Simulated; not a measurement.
# Ti3B4: a stacking-fault curve

The task, for Ti3B4: slide the crystal rigidly across a (0 0 1) plane.

Program: an electronic-structure code. Level of theory: DFT PBE, scalar-relativistic, plane waves, PAW. These are calculated values, not measurements.

1 further run of the same task is left out (set aside as unsound or not needed).

## Step 1: The system as given

Symmetry: Immm, No. 71, orthorhombic system. The conventional cell has a = 3.039 Å, b = 3.261 Å, c = 13.747 Å, α = 90.00°, β = 90.00°, γ = 90.00°. Around Ti (site symmetry mm2) lie 7 B at 2.33 to 2.52 Å. Around Ti (site symmetry mmm) lie 12 B at 2.40 to 2.44 Å. Around B (site symmetry mm2) lie 2 B at 1.78 Å and 7 Ti at 2.35 to 2.52 Å. Around B (site symmetry mm2) lie 3 B at 1.77 to 1.78 Å and 6 Ti at 2.33 to 2.40 Å.

As a file:

```cif
data_structure
_symmetry_space_group_name_H-M 'P 1'
_symmetry_Int_Tables_number 1
_cell_length_a 3.0393
_cell_length_b 3.2611
_cell_length_c 13.7470
_cell_angle_alpha 90.000
_cell_angle_beta 90.000
_cell_angle_gamma 90.000
_cell_volume 136.25
loop_
_atom_site_label
_atom_site_type_symbol
_atom_site_fract_x
_atom_site_fract_y
_atom_site_fract_z
_atom_site_occupancy
Ti1 Ti 0.00000 0.50000 0.68517 1
Ti2 Ti 0.50000 0.00000 0.18517 1
Ti3 Ti 0.50000 0.00000 0.81483 1
Ti4 Ti 0.00000 0.50000 0.31483 1
Ti5 Ti 0.50000 0.50000 0.50000 1
Ti6 Ti 0.00000 0.00000 0.00000 1
B1 B 0.00000 0.50000 0.86832 1
B2 B 0.50000 0.00000 0.36832 1
B3 B 0.50000 0.00000 0.63168 1
B4 B 0.00000 0.50000 0.13168 1
B5 B 0.50000 0.50000 0.93565 1
B6 B 0.00000 0.00000 0.43565 1
B7 B 0.50000 0.50000 0.06435 1
B8 B 0.00000 0.00000 0.56435 1
```

It goes back to an entry of the Materials Project, which need not be the stable form.

It is built from the cell relaxed beforehand with the same method (9.73 Å³/atom).

## Step 2: The reference cell

The cell is repeated 2 times, 14 atoms in all. The reference gives a free energy of -16258.5286 eV, pressure 0.01 GPa, largest force 0.006 eV/Å and gap on the mesh none (metal). It was computed beforehand with the settings of the runs below.

## Step 3: Next: a stacking-fault curve

The cut lies on the cell's a–b face, a (0 0 1) plane of area 9.91 Å², between layers 1.78 Å apart (Ti below, Ti above); the cell is 13.7 Å thick. Vector c is tilted by f times 1·a − 1·b (length 4.458 Å) with the atoms' Cartesian places fixed: one unrelaxed fault per cell.

## Step 4: f = 0.167

input.yaml reads:

```yaml
crystal:
  lattice:
    - [-3.0393191908, 0.0, 0.0]
    - [0.0, -3.2611239785, 0.0]
    - [-0.5066545091, 0.5436293672, 13.7470029124]
  atoms:
    - { symbol: Ti, position: [-0.0725436669, 0.5725436669, 0.4351749667] }
    - { symbol: Ti, position: [0.3441063331, 0.1558936669, 0.9351749667] }
    - { symbol: Ti, position: [0.4058436669, 0.0941563331, 0.5648250333] }
    - { symbol: Ti, position: [0.9891936669, 0.5108063331, 0.0648250333] }
    - { symbol: Ti, position: [0.458325, 0.541675, 0.25] }
    - { symbol: Ti, position: [-0.125025, 0.125025, 0.75] }
    - { symbol: B, position: [-0.1030735245, 0.6030735245, 0.6183174837] }
    - { symbol: B, position: [0.4802764755, 1.0197235245, 0.1183174837] }
    - { symbol: B, position: [0.4363735245, 0.0636264755, 0.3816825163] }
    - { symbol: B, position: [-0.1469764755, 0.6469764755, 0.8816825163] }
    - { symbol: B, position: [0.3857022729, 0.6142977271, 0.6856492326] }
    - { symbol: B, position: [-0.0309477271, 0.0309477271, 0.1856492326] }
    - { symbol: B, position: [0.3642477271, 0.6357522729, 0.8143507674] }
    - { symbol: B, position: [-0.0524022729, 0.0524022729, 0.3143507674] }
basis:
  ecutwfc: 420
kpoints:
  mp_grid: { grid: [13, 12, 3] }
hamiltonian:
  xc: pbe
scf:
  occupations: { method: gaussian, width: 0.15 }
output:
  forces: true
  stress: true
  eigenvalues: true
```

The run is started by

```
$ dft run input.yaml --threads 2 --pin off --max-ram 5120MiB --backend cpu --events-out ev --progress --plain --runs-dir out
```

Standard output (excerpt; [...] marks lines left out):

```text
Warning: RAYON_NUM_THREADS=2 ignored (pool sized by the plan → 2); use --threads N
[...]
Pseudopotentials: kind: paw
Pseudopotential: Ti, paw, valence charge 12, recommended cutoff 420 eV (normal), Ti.paw
Pseudopotential: B, paw, valence charge 3, recommended cutoff 420 eV (normal), B.paw
Functional definition: PBE
[...]
Crystal: 14 atoms, lattice volume = 136.255 Å³
Basis set: ecut = 420 eV, 2661 PW (Γ), exchange–correlation on 48×48×192 points (8 copies of the dense FFT grid, shifted against one another)
Bands: 62, of which v1, the nominal top of the filled ones, is band 48 counted from 1 (47 counted from 0)
Symmetry: 2 space group operations
Space group: P-1 (ITA 2), of the structure as read, at distance tolerance 5.1e-5 Å
k-points: 235 of 468
[...]
SCF iter   1: F=—  HF=-16257.435995 eV  |F-HF|=—  |Δ(HF+E_count)|=         —  Δρ=1.13e-2  dr2=1.80e0  ethr=1.77e-3  ⟨swp⟩=4.2  Hψ=56246  notcnv=0
[...]
SCF iter   7: F=-16257.391101 eV  HF=-16257.391101 eV  |F-HF|=2.31e-8  |Δ(HF+E_count)|=   6.31e-8  Δρ=4.12e-6  dr2=2.98e-8  ethr=1.04e-10  ⟨swp⟩=9.8  Hψ=57222  notcnv=0
[...]
SCF converged after 7 iterations
Free energy (F): -16257.391101 eV
[...]
E sigma→0 (E₀):  -16257.358233 eV
Entropy (-TS):   -0.065734 eV (-4.695 meV/atom)
Fermi energy:    14.294939 eV
[...]
--- Forces (eV/Å), atoms counted from 1 ---
  atom   1  Ti     0.02433493    -0.01097531     0.05383580
  atom   2  Ti    -1.45246815     1.48610956    -1.15586389
  atom   3  Ti    -0.02433493     0.01097531    -0.05383580
  atom   4  Ti     1.45246815    -1.48610956     1.15586389
  atom   5  Ti    -0.00511222     0.03789560    -0.10841381
  atom   6  Ti     0.00511222    -0.03789560     0.10841381
  atom   7  B      0.01437914    -0.01427216     0.00207189
  atom   8  B      0.30794290    -0.33074781     0.21886720
[...]
--- Stress (GPa, compression-positive) ---
        0.081929       0.678825       4.668851
        0.678824      -0.269551      -4.217312
        4.668850      -4.217312       0.993876
  P = ⅓ Tr σ = 0.2688 GPa (2.688 kbar)
--- Band table (eV; the first three rows and the last of 235) ---
[...]
```

Run time: 50 s. Hardware: 2 threads of Arm Neoverse V2, shared host; peak memory 1.4 GiB.

## Step 5: Point f = 0.333

input.yaml reads:

```yaml
crystal:
  lattice:
    - [-3.0393191908, 0.0, 0.0]
    - [0.0, -3.2611239785, 0.0]
    - [-1.0130050863, 1.086932622, 13.7470029124]
  atoms:
    - { symbol: Ti, position: [-0.1450438164, 0.6450438164, 0.4351749667] }
    - { symbol: Ti, position: [0.1883061836, 0.3116938164, 0.9351749667] }
    - { symbol: Ti, position: [0.3117438164, 0.1882561836, 0.5648250333] }
    - { symbol: Ti, position: [0.9783938164, 0.5216061836, 0.0648250333] }
    - { symbol: Ti, position: [0.416675, 0.583325, 0.25] }
    - { symbol: Ti, position: [-0.249975, 0.249975, 0.75] }
    - { symbol: B, position: [-0.2060852173, 0.7060852173, 0.6183174837] }
    - { symbol: B, position: [0.4605647827, 1.0394352173, 0.1183174837] }
    - { symbol: B, position: [0.3727852173, 0.1272147827, 0.3816825163] }
    - { symbol: B, position: [-0.2938647827, 0.7938647827, 0.8816825163] }
    - { symbol: B, position: [0.2714731108, 0.7285268892, 0.6856492326] }
    - { symbol: B, position: [-0.0618768892, 0.0618768892, 0.1856492326] }
    - { symbol: B, position: [0.2285768892, 0.7714231108, 0.8143507674] }
    - { symbol: B, position: [-0.1047731108, 0.1047731108, 0.3143507674] }
basis:
  ecutwfc: 420
kpoints:
  mp_grid: { grid: [13, 12, 3] }
hamiltonian:
  xc: pbe
scf:
  occupations: { method: gaussian, width: 0.15 }
output:
  forces: true
  stress: true
  eigenvalues: true
```

The run is started by

```
$ dft run input.yaml --threads 2 --pin off --max-ram 5120MiB --backend cpu --events-out ev --progress --plain --runs-dir out
```

Standard output (excerpt; [...] marks lines left out):

```text
[...]
SCF converged after 9 iterations
Free energy (F): -16255.252559 eV
[...]
E sigma→0 (E₀):  -16255.225422 eV
Entropy (-TS):   -0.054273 eV (-3.877 meV/atom)
Fermi energy:    14.348565 eV
[...]
--- Forces (eV/Å), atoms counted from 1 ---
  atom   1  Ti     0.02719231    -0.02670092     0.16064240
  atom   2  Ti    -2.25525038     2.23698039    -3.14473190
  atom   3  Ti    -0.02719231     0.02670092    -0.16064240
  atom   4  Ti     2.25525038    -2.23698039     3.14473190
  atom   5  Ti     0.07752006     0.07023544    -0.34840236
  atom   6  Ti    -0.07752006    -0.07023544     0.34840236
  atom   7  B      0.02510057     0.00228076     0.05800185
  atom   8  B      0.29007252    -0.29659190     0.86798060
[...]
--- Stress (GPa, compression-positive) ---
        0.340387       1.386082       5.922513
        1.386082      -0.279964      -5.551630
        5.922513      -5.551629       3.934288
  P = ⅓ Tr σ = 1.3316 GPa (13.316 kbar)
--- Band table (eV; the first three rows and the last of 235) ---
[...]
```

Run time: 65 s. Hardware: 2 threads of Arm Neoverse V2, shared host; peak memory 1.4 GiB.

## Step 6: At f = 0.500

input.yaml reads:

```yaml
crystal:
  lattice:
    - [-3.0393191908, 0.0, 0.0]
    - [0.0, -3.2611239785, 0.0]
    - [-1.5196595954, 1.6305619892, 13.7470029124]
  atoms:
    - { symbol: Ti, position: [-0.2175874834, 0.7175874834, 0.4351749667] }
    - { symbol: Ti, position: [0.0324125167, 0.4675874834, 0.9351749667] }
    - { symbol: Ti, position: [0.2175874834, 0.2824125166, 0.5648250333] }
    - { symbol: Ti, position: [0.9675874834, 0.5324125166, 0.0648250333] }
    - { symbol: Ti, position: [0.375, 0.625, 0.25] }
    - { symbol: Ti, position: [-0.375, 0.375, 0.75] }
    - { symbol: B, position: [-0.3091587418, 0.8091587418, 0.6183174837] }
    - { symbol: B, position: [0.4408412582, 1.0591587418, 0.1183174837] }
    - { symbol: B, position: [0.3091587418, 0.1908412582, 0.3816825163] }
    - { symbol: B, position: [-0.4408412582, 0.9408412582, 0.8816825163] }
    - { symbol: B, position: [0.1571753837, 0.8428246163, 0.6856492326] }
    - { symbol: B, position: [-0.0928246163, 0.0928246163, 0.1856492326] }
    - { symbol: B, position: [0.0928246163, 0.9071753837, 0.8143507674] }
    - { symbol: B, position: [-0.1571753837, 0.1571753837, 0.3143507674] }
basis:
  ecutwfc: 420
kpoints:
  mp_grid: { grid: [13, 12, 3] }
hamiltonian:
  xc: pbe
scf:
  occupations: { method: gaussian, width: 0.15 }
output:
  forces: true
  stress: true
  eigenvalues: true
```

The run is started by

```
$ dft run input.yaml --threads 2 --pin off --max-ram 5120MiB --backend cpu --events-out ev --progress --plain --runs-dir out
```

Standard output (excerpt; [...] marks lines left out):

```text
Warning: crystal.symmetry: narrowed to the stabiliser of the k-point mesh — unitary ops 8 → 2; excluded 6 operations that carry a point of the 13×12×3 mesh (shift [0, 0, 0]) off the mesh (the run samples exactly the mesh kpoints.mp_grid names, as under crystal.symmetry.detect: false, and [...]
Warning: RAYON_NUM_THREADS=2 ignored (pool sized by the plan → 2); use --threads N
[...]
[... 4 set-up lines as earlier in the session ...]
[...]
Crystal: 14 atoms, lattice volume = 136.255 Å³
Basis set: ecut = 420 eV, 2677 PW (Γ), exchange–correlation on 48×48×192 points (8 copies of the dense FFT grid, shifted against one another)
Bands: 62, of which v1, the nominal top of the filled ones, is band 48 counted from 1 (47 counted from 0)
[... 1 set-up line as earlier in the session ...]
k-points: 235 of 468
[...]
SCF iter   1: F=—  HF=-16255.886612 eV  |F-HF|=—  |Δ(HF+E_count)|=         —  Δρ=8.32e-2  dr2=1.24e2  ethr=1.77e-3  ⟨swp⟩=4.3  Hψ=57331  notcnv=0
[...]
SCF iter  10: F=-16253.238642 eV  HF=-16253.238642 eV  |F-HF|=1.04e-8  |Δ(HF+E_count)|=   1.97e-8  Δρ=1.76e-6  dr2=1.17e-8  ethr=1.04e-10  ⟨swp⟩=4.0  Hψ=42039  notcnv=0
[...]
SCF converged after 10 iterations
Free energy (F): -16253.238642 eV
[...]
E sigma→0 (E₀):  -16253.203339 eV
Entropy (-TS):   -0.070605 eV (-5.043 meV/atom)
Fermi energy:    14.155668 eV
[...]
--- Forces (eV/Å), atoms counted from 1 ---
  atom   1  Ti     0.00021862     0.00145602     0.11177469
  atom   2  Ti    -0.00150755    -0.00060202    -9.40498915
  atom   3  Ti    -0.00021862    -0.00145602    -0.11177469
  atom   4  Ti     0.00150755     0.00060202     9.40498915
  atom   5  Ti    -0.00038469    -0.00032814    -0.41779703
  atom   6  Ti     0.00038469     0.00032814     0.41779703
  atom   7  B      0.00030490     0.00087410     0.05615049
  atom   8  B     -0.00013648    -0.00043331     1.40258804
[...]
--- Stress (GPa, compression-positive) ---
        0.851239      -0.000732       0.002529
       -0.000732      -0.260050       0.000056
        0.002529       0.000056      18.040997
  P = ⅓ Tr σ = 6.2107 GPa (62.107 kbar)
--- Band table (eV; the first three rows and the last of 235) ---
[...]
```

Run time: 72 s. Hardware: 2 threads of Arm Neoverse V2, shared host; peak memory 1.4 GiB.

## Step 7: At f = 0.083

input.yaml reads:

```yaml
crystal:
  lattice:
    - [-3.0393191908, 0.0, 0.0]
    - [0.0, -3.2611239785, 0.0]
    - [-0.2531752886, 0.2716516274, 13.7470029124]
  atoms:
    - { symbol: Ti, position: [-0.0362500747, 0.5362500747, 0.4351749667] }
    - { symbol: Ti, position: [0.4220999253, 0.0779000747, 0.9351749667] }
    - { symbol: Ti, position: [0.4529500747, 0.0470499253, 0.5648250333] }
    - { symbol: Ti, position: [0.9946000747, 0.5053999253, 0.0648250333] }
    - { symbol: Ti, position: [0.479175, 0.520825, 0.25] }
    - { symbol: Ti, position: [-0.062475, 0.062475, 0.75] }
    - { symbol: B, position: [-0.0515058464, 0.5515058464, 0.6183174837] }
    - { symbol: B, position: [0.4901441536, 1.0098558464, 0.1183174837] }
    - { symbol: B, position: [0.4682058464, 0.0317941536, 0.3816825163] }
    - { symbol: B, position: [-0.0734441536, 0.5734441536, 0.8816825163] }
    - { symbol: B, position: [0.4428854189, 0.5571145811, 0.6856492326] }
    - { symbol: B, position: [-0.0154645811, 0.0154645811, 0.1856492326] }
    - { symbol: B, position: [0.4321645811, 0.5678354189, 0.8143507674] }
    - { symbol: B, position: [-0.0261854189, 0.0261854189, 0.3143507674] }
basis:
  ecutwfc: 420
kpoints:
  mp_grid: { grid: [13, 12, 3] }
hamiltonian:
  xc: pbe
scf:
  occupations: { method: gaussian, width: 0.15 }
output:
  forces: true
  stress: true
  eigenvalues: true
```

The run is started by

```
$ dft run input.yaml --threads 2 --pin off --max-ram 5120MiB --backend cpu --events-out ev --progress --plain --runs-dir out
```

Standard output (excerpt; [...] marks lines left out):

```text
Warning: RAYON_NUM_THREADS=2 ignored (pool sized by the plan → 2); use --threads N
[...]
[... 4 set-up lines as earlier in the session ...]
[...]
Crystal: 14 atoms, lattice volume = 136.255 Å³
Basis set: ecut = 420 eV, 2653 PW (Γ), exchange–correlation on 48×48×192 points (8 copies of the dense FFT grid, shifted against one another)
Bands: 62, of which v1, the nominal top of the filled ones, is band 48 counted from 1 (47 counted from 0)
[... 2 set-up lines as earlier in the session ...]
k-points: 235 of 468
[...]
SCF iter   1: F=—  HF=-16258.235493 eV  |F-HF|=—  |Δ(HF+E_count)|=         —  Δρ=7.31e-3  dr2=2.74e-1  ethr=1.77e-3  ⟨swp⟩=4.2  Hψ=55872  notcnv=0
[...]
SCF converged after 7 iterations
Free energy (F): -16258.210806 eV
[...]
E sigma→0 (E₀):  -16258.181652 eV
Entropy (-TS):   -0.058308 eV (-4.165 meV/atom)
Fermi energy:    14.229396 eV
[...]
--- Forces (eV/Å), atoms counted from 1 ---
  atom   1  Ti     0.02264549    -0.00847584     0.01120452
  atom   2  Ti    -0.98884232     0.96550095    -0.43267935
  atom   3  Ti    -0.02264549     0.00847584    -0.01120452
  atom   4  Ti     0.98884232    -0.96550095     0.43267935
  atom   5  Ti     0.01409893     0.01873232    -0.01895773
  atom   6  Ti    -0.01409893    -0.01873232     0.01895773
  atom   7  B      0.00940185    -0.01074495     0.00330398
  atom   8  B      0.15844063    -0.17249035     0.03276586
[...]
--- Stress (GPa, compression-positive) ---
        0.245695      -0.027160       3.125151
       -0.027160       0.099980      -2.772595
        3.125151      -2.772595       0.530213
  P = ⅓ Tr σ = 0.2920 GPa (2.920 kbar)
--- Band table (eV; the first three rows and the last of 235) ---
[...]
```

Wall time 53 s (2 threads of Arm Neoverse V2, shared host); peak memory 1.4 GiB.

## Step 8: All points together

The scan, with free energies counted from the undisturbed cell:

```csv
f,γ (mJ/m²),shear traction (GPa)
0.000,0,0.0
0.083,514,26.9
0.167,1839,41.1
0.333,5296,57.4
0.500,8551,0.0
```

Not run, since symmetry makes them alike: 0.667 repeats 0.333, 0.833 repeats 0.167. Energy, pressure and gap are the same there.

## Step 9: Outcome

| quantity | value |
| --- | --- |
| highest fault energy sampled | 8551 mJ/m² at f = 0.500 |
| largest shear traction sampled | 57.4 GPa |

The highest point computed is 8551 mJ/m², at f = 0.500; the true top can lie between points. The values are for rigid blocks: relaxation normal to the plane would bring them down.
